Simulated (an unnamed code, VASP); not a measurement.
**BAs in VASP and in the unnamed code**

```
B As
1.0
     3.39093    0.00000    0.00000
    -1.69547    2.93663    0.00000
     0.00000    0.00000    5.60955
B As
2 2
Direct
  0.33333 0.66667 0.32120
  0.66667 0.33333 0.87468
  0.33333 0.66667 0.00032
  0.66667 0.33333 0.50032
```

Alike in both runs: task single point; functional LDA; k mesh 9 × 9 × 6; occupations gaussian, width 0.05 eV; no spin polarisation.

```csv
,VASP,unnamed code
version,VASP 6.6.1,unnamed code
potentials or method,"VASP PAW LDA potentials, release 64 (B, As)","scalar-relativistic, plane waves, PAW"
plane-wave cutoff (eV),520,420
valence electrons in the cell,16,36
```

The unnamed code gave:

```
gap on the k mesh at the Fermi level (eV)       : none
pressure (GPa)                                  : -3.0
largest component of the traceless stress (GPa) : 11.48
rms of the force components (eV/Å)              : 2.634
```

Question: What did VASP give for the same quantities?

Answer: gap on the k mesh at the Fermi level (eV): none; pressure (GPa): -2.2; largest component of the traceless stress (GPa): 11.96; rms of the force components (eV/Å): 2.686.

Atom by atom the forces differ by 0.055 eV/Å (rms over components). A gap of «none» marks a metal or a gap that the smearing closes. The two sets of potentials don't hold the same shells in valence.

Caveats: forces of over 1 eV/Å show positions far from the minimum, so gaps and moduli don't describe the material at rest.

Run times:

- unnamed code: 7.3 s of wall time on 1 thread (processor not recorded), started by `dft run input.yaml --threads 1 --pin off --max-ram 1228MiB --backend cpu --events-out ev --progress --plain --runs-dir out`.

Each time is that of a single run on a shared host, so it is rough. A time includes anything else that the run computed. The unnamed code was a development build. These times show the scale of the cost.
